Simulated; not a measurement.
# Hf₂S at several levels of theory

One geometry, relaxed with PBE, and single points on it; plane waves with PAW potentials, scalar-relativistic unless the row names spin-orbit coupling. No spin polarisation. Meshes are on the primitive cell of 6 atoms. Gaps are the least over mesh and band path; pressure is positive in compression. Smearing is Gaussian, 0.10 eV.

```xyz
6
Lattice="3.3882 0.0000 0.0000 -1.6941 2.9342 0.0000 0.0000 0.0000 11.8050" Properties=species:S:1:pos:R:3 pbc="T T T"
Hf    1.6941    0.9781   10.6174
Hf    0.0000    1.9562    4.7149
Hf    1.6941    0.9781    7.0902
Hf    0.0000    1.9562    1.1876
S     0.0000    0.0000    8.8538
S     0.0000    0.0000    2.9513
```

```
level cutoff (eV) k mesh gap (eV) pressure (GPa) rough cost with bands (core-min)
  PBE          420  12×12×4         0             0.0                                 3
```

**Question.** What do r2SCAN, LDA give on the same cell?

**Answer.**
```csv
level,cutoff (eV),k mesh,gap (eV),pressure (GPa),rough cost with bands (core-min)
r2SCAN,500,12×12×4,0,-1.4,5
LDA,420,12×12×4,0,-8.3,2.9
```

Spin-orbit coupling is left out except in a row that names it, which matters for the bands of heavy elements.

Hardware used for the timed runs behind this: one thread of Intel Xeon Platinum 8175M (Skylake/Cascade Lake). The hosts were shared with other jobs. The program was a development build.
